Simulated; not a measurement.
Crystal: TiAs.

```
CELL_PARAMETERS angstrom
3.68019 0.00000 0.00000
-1.84009 3.18714 0.00000
0.00000 0.00000 6.02367
ATOMIC_POSITIONS crystal
As 0.33333 0.66667 0.25000
As 0.66667 0.33333 0.75000
Ti 0.00000 0.00000 0.00000
Ti 0.00000 0.00000 0.50000
```

The cell is a database's computed one.

Base run:

```yaml
Program: an electronic-structure code
Functional: r2SCAN
Potentials_or_basis: built-in PAW
Cutoff: 500 eV
Density_cutoff: 2000 eV
k_mesh: 8 × 8 × 5
Occupations: fermi-dirac, width 0.05 eV
Spin: no spin polarisation
Hubbard_terms: Ti d U = 2 eV
```

Its results: band gap on the k mesh none (metal or under the smearing width); pressure 2.1 GPa.

The run is repeated on the same cell with these changes: hubbard terms from Ti d U = 2 eV to Ti d U = 1 eV. What comes out?

Band gap on the k mesh none (metal or under the smearing width); pressure 0.9 GPa.

Caveats: U without spin polarisation on a metal has little footing; the PAW data sets come from PBE, with cores solved anew for the run's functional, which leaves a small shift of forces and pressure; the U is typed as a test and isn't derived for this compound; the density of states is complete only up to the lowest level of the last band computed.

Not every run made on this cell is shown here.

Of two timed runs behind this (inputs of 4 atoms), the shorter took 16 s of wall time and the longer 17 s, on 2 threads of Arm Neoverse V1. Launch command: `dft run input.yaml --threads 2 --pin off --max-ram 5632MiB --backend cpu --events-out ev --progress --plain --runs-dir out`. The hosts were shared with other jobs. The program was a development build.
